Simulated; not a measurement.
GaAs under changes of volume

One of the cells (22.742 Å³/atom); the others are scaled copies at fixed shape and fractional positions:

```
CELL_PARAMETERS angstrom
3.99359 0.00000 0.00000
-1.99680 3.45855 0.00000
0.00000 0.00000 6.58611
ATOMIC_POSITIONS crystal
As 0.66667 0.33333 0.87402
As 0.33333 0.66667 0.37402
Ga 0.66667 0.33333 0.49998
Ga 0.33333 0.66667 0.99998
```

Measurements of this composition are mostly on another form, of space group No. 216.

| Property | Result |
| --- | --- |
| Program | unnamed code |
| Functional | RPBE |
| Dispersion | D3(BJ) |
| Potentials or basis | built-in PAW |
| Cutoff | 420 eV (not typed: the program's choice for these potentials) |
| k mesh | 8 × 8 × 4 |
| Occupations | fermi-dirac, width 0.05 eV |
| Spin | no spin polarisation |

```csv
volume (Å³/atom),energy over the lowest point (meV/atom),pressure (GPa),gap on the mesh (eV),largest force (eV/Å)
21.377,0.00,-2.4,0.94,0.023
21.832,8.82,-3.8,0.89,0.015
22.287,21.45,-5.1,0.75,0.008
22.742,?,?,?,?
23.197,56.43,-7.2,0.45,0.005
23.652,78.07,-8.0,0.30,0.011
24.106,102.04,-8.8,0.17,0.015
```

Q: What does the run at 22.742 Å³/atom give?

A: Energy over the lowest point 37.44 meV/atom; pressure -6.2 GPa; gap on the mesh 0.59 eV; largest force 0.001 eV/Å.

Worked out: A Birch-Murnaghan fit of order 3 (a polynomial in V^(-2/3)) to the other rows has no minimum within the range. It gives 37.44 meV/atom at 22.742 Å³/atom, against the run's 37.44, and -dE/dV = -6.2 GPa, against -6.2. A parabola through the other rows of the gap, of slope -6.81 eV per unit of ln V (its deformation potential) there, gives 0.61 eV, against the run's 0.59.

Energies are extrapolated to zero smearing.

Caveats: the PAW data sets come from PBE, with cores solved anew for the run's functional, which leaves a small shift of forces and pressure.

A mesh can miss the band edges. Spin-orbit coupling on As, Ga is left out.

Timing: 7 timed runs behind this (RPBE+D3(BJ) single point; inputs of 4 atoms) needed 4.3 to 5.8 s of wall time each (median 4.4 s), on 2 threads of Arm Neoverse V1. Launch command: `dft run input.yaml --threads 2 --pin off --max-ram 5120MiB --backend cpu --events-out ev --progress --plain --runs-dir out`. The hosts were shared with other jobs. The program was a development build.
